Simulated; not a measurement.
The system is FeBiO3.

```
CELL_PARAMETERS angstrom
2.78471 1.60776 2.29756
-2.78471 1.60776 2.29756
0.00000 -3.21551 2.29756
ATOMIC_POSITIONS crystal
Bi 0.00000 0.00000 0.00000
Fe 0.50000 0.50000 0.50000
O 0.50000 0.50000 0.00000
O 0.50000 0.00000 0.50000
O 0.00000 0.50000 0.50000
```

Measurements of this composition are mostly on another form, of space group No. 161.

```yaml
Program: an electronic-structure code
Task: relaxation of cell and atoms
Functional: PBE
Potentials_or_basis: built-in PAW
Cutoff: "420 eV (not typed: the program's choice for these potentials)"
k_mesh: 5 × 5 × 5
Occupations: fermi-dirac, width 0.05 eV
Spin: collinear spin, ferromagnetic start
Starting_moments: "[0.0, 3.0, 0.0, 0.0, 0.0] μB"
```

At the start: volume 12.34 Å³/atom.

Q: Where does the relaxation end?

A: It ends after 7 steps and the volume is 11.49 Å³/atom (-6.9 %); space group Pm-3m (No. 221, to 0.05 Å); moment 3.02 μB per cell.

Step by step:
```
step  energy change (eV)  largest force (eV/Å)  volume (Å³)
   1              0.0000                0.0000        61.72
   2             -0.1247                0.0000        58.67
   3             -0.1406                0.0000        57.33
   4             -0.1401                0.0000        57.57
   5             -0.1275                0.0000        57.57
   6             -0.1282                0.0000        57.45
   7             -0.1278                0.0000        57.45
```

Final structure:
```xyz
5
Lattice="2.7284 1.5752 2.2278 -2.7284 1.5752 2.2278 0.0000 -3.1505 2.2278" Properties=species:S:1:pos:R:3 pbc="T T T"
Bi    0.0000    0.0000    0.0000
Fe    0.0000    0.0000    3.3417
O     0.0000    1.5752    2.2278
O     1.3642   -0.7876    2.2278
O    -1.3642   -0.7876    2.2278
```

Caveat: the plane-wave basis is chosen anew once the cell has moved, so the energies of steps on either side of that aren't comparable; the pressure holds a Pulay correction of +0.7 GPa for the finite cutoff; a cell with one magnetic atom can't hold antiferromagnetic order, which such compounds often take.

Timing: the PBE cell relaxation behind this (5 atoms in its input) took 18 s (wall time) on 2 threads of Arm Neoverse V2, with a peak memory of 0.38 GiB. Launch command: `dft run input.yaml --threads 2 --pin off --max-ram 5632MiB --backend cpu --events-out ev --progress --plain --runs-dir out`. The host was shared, and the program was a development build.
